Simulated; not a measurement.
# Li3Au (111): surface energy and levels, part 3 of 3

This session takes Li3Au and sets out to compute energy, relaxation and work function or band edges of the (111) face.

DFT PBEsol, scalar-relativistic, plane waves, PAW.

**8. Relaxing the (111) slab**

input.yaml

```yaml
crystal:
  lattice:
    - [4.3970540107, 0.0, 0.0]
    - [-2.1985270053, 3.807960475, 0.0]
    - [0.0, 0.0, 24.8729938061]
  atoms:
    - { symbol: Li, position: [0.3333333333, 0.6666666667, 0.3015318565] }
    - { symbol: Li, position: [0.0, 0.0, 0.3376169735] }
    - { symbol: Au, position: [0.6666666667, 0.3333333333, 0.3737020905] }
    - { symbol: Li, position: [0.3333333333, 0.6666666667, 0.4097872075] }
    - { symbol: Li, position: [0.0, 0.0, 0.4458723245] }
    - { symbol: Li, position: [0.6666666667, 0.3333333333, 0.4819574415] }
    - { symbol: Au, position: [0.3333333333, 0.6666666667, 0.5180425585] }
    - { symbol: Li, position: [0.0, 0.0, 0.5541276755] }
    - { symbol: Li, position: [0.6666666667, 0.3333333333, 0.5902127925] }
    - { symbol: Li, position: [0.3333333333, 0.6666666667, 0.6262979095] }
    - { symbol: Au, position: [0.0, 0.0, 0.6623830265] }
    - { symbol: Li, position: [0.6666666667, 0.3333333333, 0.6984681435] }
basis:
  ecutwfc: 420
kpoints:
  mp_grid: { grid: [9, 9, 1] }
hamiltonian:
  xc: pbesol
scf:
  occupations: { method: gaussian, width: 0.1 }
output:
  forces: true
  eigenvalues: true
  write_density: true
  write_potential: true
  elf: true
  volumetric_format: npy
relax:
  adjacent_minimum: "off"
  f_tol: 0.02
  max_steps: 60
efield:
  axis: 3
  dipole_correction: true
  ramp_width: 0.04
```

On the command line:

```console
> dft run input.yaml --threads 2 --pin off --max-ram 5632MiB --backend cpu --events-out ev --progress --plain --runs-dir out
```

The log of the run:

```text
Warning: RAYON_NUM_THREADS=2 ignored (pool sized by the plan → 2); use --threads N
Engine: dft, aarch64-unknown-linux-gnu
Pseudopotentials: kind: paw
Pseudopotential: Li, paw, valence charge 3, recommended cutoff 420 eV (normal), Li.paw
Pseudopotential: Au, paw, valence charge 19, recommended cutoff 420 eV (normal), Au.paw
Functional definition: PBEsol
  exchange = pbesol_x
  correlation = pbesol_c
Crystal: 12 atoms, lattice volume = 416.469 Å³
Basis set: ecut = 420 eV, 8201 PW (Γ), exchange–correlation on 60×60×360 points (8 copies of the dense FFT grid, shifted against one another)
Bands: 54, of which v1, the nominal top of the filled ones, is band 42 counted from 1 (41 counted from 0)
Symmetry: 6 space group operations
Space group: P3m1 (ITA 156), of the structure as read, at distance tolerance 7.5e-5 Å
k-points: 12 of 81 (time reversal used)
Non-local potential: Li, projectors of the file, l = 0: 3, l = 1: 2, l = 2: 1
Non-local potential: Au, projectors of the file, l = 0: 3, l = 1: 2, l = 2: 2, l = 3: 1
PAW form: soft (Blöchl's): semilocal exchange-correlation on the pseudo side does not see the compensation charge
PAW frozen core: Au, regenerated for the run's functional, and the local potential with it (the file was generated under x = pbe(κ = 0.804, μ = 0.2195149727645171), c = pbe(β = 0.06672455060314922))
PAW one-centre angular grid: Li, 110 points (default); XC on 64 Gauss nodes
PAW one-centre angular grid: Au, 590 points (default); XC on 64 Gauss nodes
Initial density: superposition of atomic densities (neutral atoms: chi_scale 0, normalization atom), corrected by the library's trained network
Initial wavefunctions: pseudopotential atomic-orbital guess
Functional: x = pbesol(κ = 0.804, μ = 0.12345679012345678), c = pbesol(β = 0.046)
SCF iter   1: F=—  HF=-40851.128482 eV  |F-HF|=—  |Δ(HF+E_count)|=         —  Δρ=2.44e-3  dr2=2.09e-1  ethr=1.77e-3  p=0.009 e·Å  D=3.96e-3 V/Å  ΔV_dip=-0.10 eV  dr2_dipole=1.30e-1  V_vac-E_F(+/−)=2.98/3.08 eV  ⟨swp⟩=14.0  Hψ=3714  notcnv=0  defer=6
efield: sawtooth ramp at fractional position 0.9800 (placed from the atoms, in the widest stretch of the axis that holds none; the zero of the levels goes with the place), width 0.0400; the density the first Hamiltonian is built on has a dipole p = 0.009 e·Å; the dipole correction subtracts the counter field D = 3.96e-3 V/Å, which shifts the + side's vacuum level by -0.10 eV against the − side's; the planar-averaged density in the ramp window peaks in size at 2.8e-5 e/Å³
preconditioner: auto → LDOS  [metal: Δε(μ)=0.065 eV  Ē_g=6.444 eV  σ=0.100 eV  W_gap=0.34  n_scr=82 (ndim 8)  ℏωp=11.8 eV  f_vac=0.502  D(μ)=4.21/eV (n_scr^D=10)  β→1.0]
SCF iter   2: F=—  HF=-40851.120791 eV  |F-HF|=—  |Δ(HF+E_count)|=   7.69e-3  Δρ=2.17e-3  dr2=2.48e-2  ethr=2.49e-4  p=-0.007 e·Å  D=-2.87e-3 V/Å  ΔV_dip=0.07 eV  dr2_dipole=7.99e-6  V_vac-E_F(+/−)=3.21/3.14 eV  ⟨swp⟩=2.1  Hψ=1033  notcnv=0  defer=59
SCF iter   3: F=—  HF=-40851.118100 eV  |F-HF|=—  |Δ(HF+E_count)|=   2.69e-3  Δρ=1.42e-3  dr2=1.32e-2  ethr=2.95e-5  p=-0.006 e·Å  D=-2.75e-3 V/Å  ΔV_dip=0.07 eV  dr2_dipole=1.59e-3  V_vac-E_F(+/−)=3.21/3.14 eV  ⟨swp⟩=2.0  Hψ=1056  notcnv=0  defer=59
SCF iter   4: F=—  HF=-40851.115613 eV  |F-HF|=—  |Δ(HF+E_count)|=   2.49e-3  Δρ=4.10e-4  dr2=1.65e-3  ethr=1.58e-5  p=-0.007 e·Å  D=-3.05e-3 V/Å  ΔV_dip=0.08 eV  dr2_dipole=3.86e-4  V_vac-E_F(+/−)=3.22/3.15 eV  ⟨swp⟩=2.0  Hψ=741  notcnv=0  defer=59
SCF iter   5: F=—  HF=-40851.115601 eV  |F-HF|=—  |Δ(HF+E_count)|=   1.20e-5  Δρ=1.29e-4  dr2=1.06e-4  ethr=1.96e-6  p=-0.007 e·Å  D=-3.05e-3 V/Å  ΔV_dip=0.08 eV  dr2_dipole=6.82e-6  V_vac-E_F(+/−)=3.24/3.16 eV  ⟨swp⟩=2.0  Hψ=815  notcnv=0  defer=57
iter 6 did not close the SCF: its close was put off until two iterations running show no level that it waits for move by more than its bar (scf_convergence_deferred on its scf_iter line)
SCF iter   6: F=-40851.115583 eV  HF=-40851.115585 eV  |F-HF|=2.10e-6  |Δ(HF+E_count)|=   1.55e-5  Δρ=2.17e-5  dr2=5.47e-6  ethr=1.19e-8  p=-0.007 e·Å  D=-2.99e-3 V/Å  ΔV_dip=0.07 eV  dr2_dipole=1.51e-6  V_vac-E_F(+/−)=3.24/3.16 eV  ⟨swp⟩=21.2  Hψ=6167  notcnv=0
iter 7 did not close the SCF: its close was put off until two iterations running show no level that it waits for move by more than its bar (scf_convergence_deferred on its scf_iter line)
SCF iter   7: F=-40851.115586 eV  HF=-40851.115586 eV  |F-HF|=5.43e-7  |Δ(HF+E_count)|=   1.07e-6  Δρ=1.11e-5  dr2=1.85e-6  ethr=6.51e-9  p=-0.007 e·Å  D=-2.84e-3 V/Å  ΔV_dip=0.07 eV  dr2_dipole=2.43e-9  V_vac-E_F(+/−)=3.24/3.17 eV  ⟨swp⟩=12.7  Hψ=4902  notcnv=0
SCF iter   8: F=-40851.115586 eV  HF=-40851.115587 eV  |F-HF|=1.04e-7  |Δ(HF+E_count)|=   2.24e-7  Δρ=4.90e-6  dr2=1.82e-7  ethr=2.21e-9  p=-0.006 e·Å  D=-2.71e-3 V/Å  ΔV_dip=0.07 eV  dr2_dipole=7.68e-13  V_vac-E_F(+/−)=3.24/3.17 eV  ⟨swp⟩=10.9  Hψ=4569  notcnv=0
SCF 1 converged in 8 iterations: F = -40851.115586 eV  dr2 = 1.82e-7
relax step   1: F+E_penalty+E_count = -40851.11558648 eV  Δ(F+E_penalty+E_count) = +0.000e0 eV  max|allowed force component| = 5.859e-1 eV/Å  Δτ_max = 0.0000 Å  (8 SCF iters, dr2 threshold 1.00e-5 eV, accepted)
[... 12 lines left out ...]
relax step   2: F+E_penalty+E_count = -40851.23971831 eV  Δ(F+E_penalty+E_count) = -1.241e-1 eV  max|allowed force component| = 1.059e-1 eV/Å  Δτ_max = 0.1958 Å  (6 SCF iters, dr2 threshold 2.15e-5 eV, accepted)
[... 9 lines left out ...]
relax step   3: F+E_penalty+E_count = -40851.24894765 eV  Δ(F+E_penalty+E_count) = -9.229e-3 eV  max|allowed force component| = 1.729e-2 eV/Å  Δτ_max = 0.0602 Å  (6 SCF iters, dr2 threshold 7.01e-7 eV, accepted)
[... 7 lines left out ...]
relax step   4: F+E_penalty+E_count = -40851.24894774 eV  Δ(F+E_penalty+E_count) = -8.805e-8 eV  max|allowed force component| = 1.732e-2 eV/Å  Δτ_max = 0.0000 Å  (3 SCF iters, accepted)
WARN: The output density's exchange-correlation potential varies sharply where the density is thin. Do not read a vacuum level from v_tot or v_xc, or from such a field of the output density. On a cell that repeats whose density bears no net charge and no dipole along the vacuum's axis use v_es (v_loc + v_h of the components); under efield.dipole_correction with no amplitude use v_es + v_field, which holds any external_charges[].barrier, or the levels of the report's work_function block, which leave it out; under a non-zero efield.amplitude the vacuum is tilted and has no level; on a cell that repeats and bears such a dipole with no correction it is tilted too, and efield.dipole_correction with no amplitude gives each side of its ramp a level where efield: is served; in a cell that repeats whose density bears a net charge (total_charge, or a fill off its count) it is curved and has none; of a slab under crystal.periodic whose density bears no net charge use v_es, which has a level on each side, short of where the two are joined; of another it falls or rises all the way out and has none; of a slab beside external_charges read slab_vacuum_level instead, which it has where they leave it neutral. The grid or the basis barely resolves most such structure, and the values can differ between equally converged runs; as a rule a tighter scf.convergence.dr2_threshold does not remove it. Where the density itself ripples (under the LDA too) a higher basis.ecutwfc lessens it. The files hold the spikes' plane waves up to the density's cutoff. Files: v_tot_of_output_density and the like, and their columns of v_z.tsv (output.write_potential); v_xc_of_output_density and the like, and their columns of v_comp_z.tsv (output.write_potential_components). Measured: with its Gaussian average of σ = 0.25 Å subtracted twice, the exchange-correlation potential is over 0.1 eV at 5000 of the grid points where the equally averaged density (valence and model cores) is under 1e-3 e/Å³, and 1.07 eV at the most among them, at an averaged density of 3.7e-7 e/Å³. The input density's (outcome.potential() and, of a run that writes arrays, v_tot and v_xc) is over 0.1 eV, so measured, at 2423 points of its own thin density, 0.819 eV at the most. See output.write_potential in the manual, Limitations
SCF converged after 3 iterations
Free energy (F): -40851.248948 eV
Harris-Foulkes:  -40851.248948 eV  (|F-HF|=6.30e-8)
Internal energy: -40851.233852 eV  (E = F + TS)
E sigma→0 (E₀):  -40851.241400 eV
Entropy (-TS):   -0.015096 eV (-1.258 meV/atom)
Fermi energy:    1.503775 eV
Dipole field:    D = 0.003365 V/Å  (p = 0.007745 e·Å, saw-weighted, corrected)
Work function:   Φ+ = 2.9930 eV   Φ− = 3.0767 eV
Levels:          The Fermi level and band energies are counted from a zero that moves with the ramp; work functions are not
--- Per-component energies (eV) ---
  E_band       = -2507.644379
  E_kinetic    = 2012.909978
  E_local      = -62940.488901  (includes V_loc(G=0)·N_el)
  E_nonlocal   = -72.493168
  E_hartree    = 30316.758163
  E_xc         = -773.764499
  E_vxc        = -945.610347  (∫ρ·V_xc dr)
  E_paw        = -28871.796950  (= ΣΔE_a)
  E_vpaw       = -1195.440048  (= ΣTr[D̂ρ^β])
  E_aug_tail   = 0.004234  (compensation charges beyond the density's cutoff)
  E_efield     = 0.000013  (sawtooth field / dipole correction)
  E_vefield    = -0.054882  (∫n·V_field dr)
  E_ewald      = 19476.708841
  E_core_change = 0.928437  (= ΣΔE_core)
  E_smearing   = -0.015096  (= −TS)
  E_closure    = -0.000000  (closes the sum)
  Σ components = -40851.248948   (vs F -40851.248948, Δ=0.00e0)
--- Forces (eV/Å), atoms counted from 1 ---
  atom   1  Li    -0.00000000     0.00000000    -0.00577076
  atom   2  Li    -0.00000000     0.00000000     0.00878292
  atom   3  Au    -0.00000000     0.00000000    -0.01243064
  atom   4  Li     0.00000000    -0.00000000    -0.00362041
  atom   5  Li     0.00000000    -0.00000000     0.01297347
  atom   6  Li    -0.00000000     0.00000000     0.00304211
  atom   7  Au    -0.00000000    -0.00000000    -0.01509610
  atom   8  Li    -0.00000000    -0.00000000     0.00464107
  atom   9  Li     0.00000000    -0.00000000    -0.01732041
  atom  10  Li    -0.00000000     0.00000000     0.01307966
  atom  11  Au     0.00000000    -0.00000000     0.00541492
  atom  12  Li     0.00000000    -0.00000000     0.00627231
  max |Σ_I F_I| component: 3.19e-5 eV/Å
--- Band table (eV; the first three rows and the last of 12) ---
  k-point 0: bands = ["-104.1452", "-104.1366", "-104.0560", "-55.5204", "-55.5204", "-55.5167", "-55.5167", "-55.4985", "-55.4625", "-55.4463", "-55.4463", "-55.4106", "-45.0993", "-44.7915", "-44.1873", "-44.0349", "-43.8863", "-43.5663", "-43.5543", "-43.5444", "-43.5024", "-4.3184", "-3.8793", "-3.5041", "-2.9426", "-2.9426", "-2.9207", "-2.9207", "-2.8855", "-2.8855", "-2.8492", "-2.6424", "-2.5433", "-2.5433", "-2.4945", "-2.4945", "-2.4220", "-2.4220", "-2.1783", "-0.0481", "1.0662", "2.5127", "3.5535", "4.5357", "4.6882", "4.9140", "4.9140", "5.3176", "5.3176", "5.6721", "5.6721", "5.9841", "6.4796", "6.5553"]
[... 3 lines left out ...]
--- Relaxed structure (4 steps of the walk, 4 accepted, 0 SCFs on fresh bases) ---
  F+E_penalty+E_count = -40851.24894774 eV   max|allowed force component| = 1.732e-2 eV/Å
  atoms:
    - { symbol: Li, position: [0.3333333333333333, 0.6666666666666666, 0.3009296903280881] }
    - { symbol: Li, position: [4.540642110612487e-18, 1.297326317315746e-18, 0.34298388734150875] }
    - { symbol: Au, position: [0.6666666666666665, 0.33333333333333326, 0.3692028744231521] }
    - { symbol: Li, position: [0.3333333333333333, 0.6666666666666666, 0.40967861202984773] }
    - { symbol: Li, position: [1.8470342648086295e-18, 5.277240756587508e-19, 0.4480554680995305] }
    - { symbol: Li, position: [0.6666666666666665, 0.33333333333333326, 0.47945463350473116] }
    - { symbol: Au, position: [0.3333333333333333, 0.6666666666666666, 0.5173403026223303] }
    - { symbol: Li, position: [-1.6542998491203144e-18, -4.726570997478937e-19, 0.5521723386683439] }
    - { symbol: Li, position: [0.6666666666666665, 0.33333333333333326, 0.5902453690492535] }
    - { symbol: Li, position: [0.3333333333333333, 0.6666666666666666, 0.6331685802037381] }
    - { symbol: Au, position: [-6.7070982037852726e-18, -1.9163137725069633e-18, 0.6544554212606172] }
    - { symbol: Li, position: [0.6666666666666665, 0.33333333333333326, 0.702312822468859] }
```

Run time: 60 s. Hardware: 2 threads of Arm Neoverse V2, shared host; peak memory 0.74 GiB.

Relaxation path:

| step | E - E(step 1) (eV/cell) | largest force component (eV/Å) |
| --- | --- | --- |
| 1 | 0.0000 | 0.5859 |
| 2 | -0.1241 | 0.1059 |
| 3 | -0.1334 | 0.0173 |
| 4 | -0.1334 | 0.0173 |

Step 1 is the start.

Read from this run: work function 2.99 eV (top face), 3.08 eV (bottom face); dipole along +c 0.008 e·Å per cell.

Plane-averaged electrostatic potential energy of an electron across the slab, counted from the Fermi level:

(z (Å), V (eV)): (1.66, 3.08), (2.21, 3.08), (2.49, 3.08), (3.04, 3.08), (3.32, 3.07), (3.87, 3.07), (4.42, 3.05), (4.70, 3.03), (5.25, 2.95), (5.53, 2.87), (6.08, 2.54), (6.63, 1.75), (6.91, 0.88), (7.46, -1.24), (7.74, -1.20), (8.29, -2.76), (8.57, -5.66), (9.12, -7.38), (9.67, -5.29), (9.95, -3.35), (10.50, -1.25), (10.78, -1.24), (11.33, -1.93), (11.88, -2.58), (12.16, -4.19), (12.71, -6.62), (12.99, -6.74), (13.54, -4.56), (14.09, -1.37), (14.37, -1.13), (14.92, -1.13), (15.20, -1.30), (15.75, -6.60), (16.31, -7.48), (16.58, -6.06), (17.13, -1.98), (17.41, -1.15), (17.96, 0.87), (18.24, 1.84), (18.79, 2.55), (19.35, 2.83), (19.62, 2.89), (20.17, 2.96), (20.45, 2.97), (21.00, 2.99), (21.56, 2.99), (21.83, 2.99), (22.39, 2.99), (22.66, 2.99), (23.21, 2.99)

Density in a lattice plane of the grid's cell (edges 4.40 and 24.87 Å, at 0.000 of the third edge), which holds Li and Au.

Values in e/Å³, 12 rows by 6 columns:
```
 0.00  0.00  0.00  0.00  0.00  0.00
 0.00  0.00  0.00  0.00  0.00  0.00
 0.01  0.01  0.01  0.01  0.01  0.01
11.35  2.56  0.16  0.07  0.16  2.56
 0.15  0.09  0.07  0.07  0.07  0.09
 0.06  0.08  0.16  0.25  0.16  0.08
 0.10  0.07  0.09  0.11  0.09  0.07
 5.98  0.13  0.11  0.15  0.11  0.13
 0.01  0.01  0.01  0.01  0.01  0.01
 0.00  0.00  0.00  0.00  0.00  0.00
 0.00  0.00  0.00  0.00  0.00  0.00
 0.00  0.00  0.00  0.00  0.00  0.00
```
Columns run along the first of these edges and rows up along the second, over one cell in 6 and 12 even steps from the bottom left corner. Atoms in the plane (fractional): Li at (0.00, 0.34), Li at (0.00, 0.45), Li at (1.00, 0.55), Au at (1.00, 0.65).

ELF in the same plane.

Values, 12 rows by 6 columns:
```
0.00 0.00 0.00 0.00 0.00 0.00
0.01 0.01 0.01 0.01 0.01 0.01
0.20 0.22 0.21 0.17 0.21 0.22
0.68 0.47 0.37 0.29 0.37 0.47
0.04 0.15 0.29 0.28 0.28 0.15
0.18 0.35 0.37 0.36 0.37 0.35
0.02 0.15 0.37 0.33 0.37 0.15
0.94 0.04 0.42 0.40 0.42 0.04
0.38 0.41 0.39 0.34 0.39 0.41
0.02 0.02 0.02 0.02 0.02 0.02
0.00 0.00 0.00 0.00 0.00 0.00
0.00 0.00 0.00 0.00 0.00 0.00
```
Columns run along the first of these edges and rows up along the second, over one cell in 6 and 12 even steps from the bottom left corner. Atoms in the plane (fractional): Li at (0.00, 0.34), Li at (0.00, 0.45), Li at (1.00, 0.55), Au at (1.00, 0.65).

Both are smooth fields of the valence electrons: close to the nuclei they are not physical.

Outside the cores ELF peaks at 0.49 outside the outer layer, 1.7 Å from Li; 0.46 beside Li, off the lines to its neighbours, 1.4 Å from Li.

**9. What the (111) slab gives**

The surface energy is (E_slab − N·E_bulk) / 2A, with N = 12 atoms and A = 16.74 Å².

|  | as cut | relaxed |
| --- | --- | --- |
| surface energy, mean of both faces | 0.76 J/m² | 0.69 J/m² |
| work function | 3.24 eV (top face), 3.17 eV (bottom face) | 2.99 eV (top face), 3.08 eV (bottom face) |
| dipole along +c (e·Å/cell) | -0.006 | 0.008 |

Spacings of the planes, from the bottom up:

```
plane  atoms  spacing to the next, as cut (Å)  relaxed (Å)  change (%)  rumpling (Å)
    1     Li                            0.898        1.046       +16.5         0.000
    2     Li                            0.898        0.652       -27.3         0.000
    3     Au                            0.898        1.007       +12.2         0.000
    4     Li                            0.898        0.955        +6.4         0.000
    5     Li                            0.898        0.781       -13.0         0.000
    6     Li                            0.898        0.942        +5.0         0.000
    7     Au                            0.898        0.866        -3.5         0.000
    8     Li                            0.898        0.947        +5.5         0.000
    9     Li                            0.898        1.068       +18.9         0.000
   10     Li                            0.898        0.529       -41.0         0.000
   11     Au                            0.898        1.190       +32.6         0.000
   12     Li                                                                   0.000
```

**10. Summary of results**

What follows sums up all 3 parts.

```
                                 quantity                                      value
surface energy, (111), cut with Li on top                                  0.69 J/m²
 work function, (111), cut with Li on top  2.99 eV (top face), 3.08 eV (bottom face)
```

In words: On (111) the top spacing expands by 32.6 %, and relaxation gains 0.065 J/m² a face. Inner planes relax by over 3 % too, so the slab is too thin to hold a bulk-like region. Spin-orbit coupling is left out for Au.
